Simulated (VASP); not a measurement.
NbH, 2 atoms in the cell. The structure is tetragonal, space group I4/mmm (No. 139). The conventional cell has a = 3.214 Å, b = 3.214 Å, c = 3.969 Å, α = 90.00°, β = 90.00°, γ = 90.00°. Around Nb (site symmetry 4/mmm) lie 6 H at 1.98 to 2.27 Å. Around H (site symmetry 4/mmm) lie 6 Nb at 1.98 to 2.27 Å. The cell comes from a database or a generator and needn't be the stable form of this composition.

- Program: VASP 6.6.1
- Task: single point
- Functional: PBE
- Potentials or basis: VASP PAW PBE potentials, release 64 (Nb_sv_GW, H_GW)
- Cutoff: 500 eV
- k mesh: 7 × 7 × 7
- Occupations: gaussian, width 0.02 eV
- Spin: no spin polarisation
- Further INCAR settings: ALGO = Normal; EDIFF = 1e-07

Potentials or basis: VASP PAW PBE potentials, release 64 (Nb_sv_GW, H_GW).

Run with:

```console
$ cat potpaw_PBE.64/Nb_sv_GW/POTCAR potpaw_PBE.64/H_GW/POTCAR > POTCAR
$ mpirun -np 1 vasp_std > vasp.out
```

Hardware: 1 thread of Intel(R) Xeon(R) Platinum 8559C (Emerald Rapids) (shared host).

Task: Estimate the wall time of this run.

Result: It took 6.9 s on 1 thread of Intel(R) Xeon(R) Platinum 8559C (Emerald Rapids) (shared host), peak memory 0.15 GiB. Counts: scf iterations 13, k points 40.
